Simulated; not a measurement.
CsAu under compression and expansion

```
Cs Au
1.0
     4.25800    0.00000    0.00000
     0.00000    4.25800    0.00000
     0.00000    0.00000    4.25800
Cs Au
1 1
Cartesian
  2.1290 2.1290 2.1290
  0.0000 0.0000 0.0000
```

Conventional cell: a = 4.258 Å, b = 4.258 Å, c = 4.258 Å, α = 90.00°, β = 90.00°, γ = 90.00°. Cs (atom 1) has 8 Au at 3.69 Å as nearest neighbours. Au (atom 2) has 8 Cs at 3.69 Å as nearest neighbours.

The cell is a measured one (Crystallography Open Database entry 1517937); the temperature and pressure of the measurement aren't taken into account, and nothing was relaxed.

No spin–orbit coupling, which matters for the heavy atoms here.

All numbers are computed: DFT, PBEsol, all-electron LAPW, scalar-relativistic; DFT, PBEsol, PAW with the program's default frozen-core files, scalar-relativistic.

For LAPW: a Γ-centred 10×10×10 k mesh, Fermi–Dirac smearing of 0.05 eV, basis error target 0.5 meV/atom, no spin polarisation. PAW takes a cutoff of 420 eV at this cell (files made with PBE, cores remade for this functional). The runs share mesh, smearing and spin set-up. Plane-wave (PAW) pressures include the program's estimate of the Pulay term.

The cell above is scaled evenly, with fractional coordinates and shape held.

| V/V(cell) | V (Å³/atom) | P, LAPW (GPa) | P, PAW (GPa) | gap on the k mesh, LAPW (eV) | free energy over the lowest listed, PAW (meV/atom) |
| --- | --- | --- | --- | --- | --- |
| 0.9400 | 36.284 | -0.10 | -0.10 | 0.80 | 0.0 |
| 0.9600 | 37.056 | ? | ? | ? | ? |
| 0.9800 | 37.828 | -0.64 | -0.64 | 0.86 | 3.7 |
| 0.9900 | 38.214 | -0.75 | -0.75 | 0.88 | 5.4 |
| 1.0000 | 38.600 | -0.86 | -0.86 | 0.89 | 7.3 |
| 1.0100 | 38.986 | -0.96 | -0.96 | 0.91 | 9.5 |
| 1.0200 | 39.372 | -1.05 | -1.05 | 0.92 | 11.9 |
| 1.0400 | 40.144 | -1.22 | -1.22 | 0.95 | 17.4 |
| 1.0600 | 40.916 | -1.36 | -1.36 | 0.98 | 23.6 |

Problem. Fill in the row V/V(cell) = 0.9600.

Solution. P, LAPW (GPa) = -0.39, P, PAW (GPa) = -0.39, gap on the k mesh, LAPW (eV) = 0.83, free energy over the lowest listed, PAW (meV/atom) = 1.2.

Run times: 18 timed runs behind this (inputs of 2 atoms) took 5.9 to 30 s of wall time each (median 18 s), on one thread of Arm Neoverse V2. Launch command: `dft run input.yaml --threads 1 --pin off --max-ram 3072MiB --backend cpu --events-out ev --progress --plain --runs-dir out`. The hosts were shared, and the program was a development build.
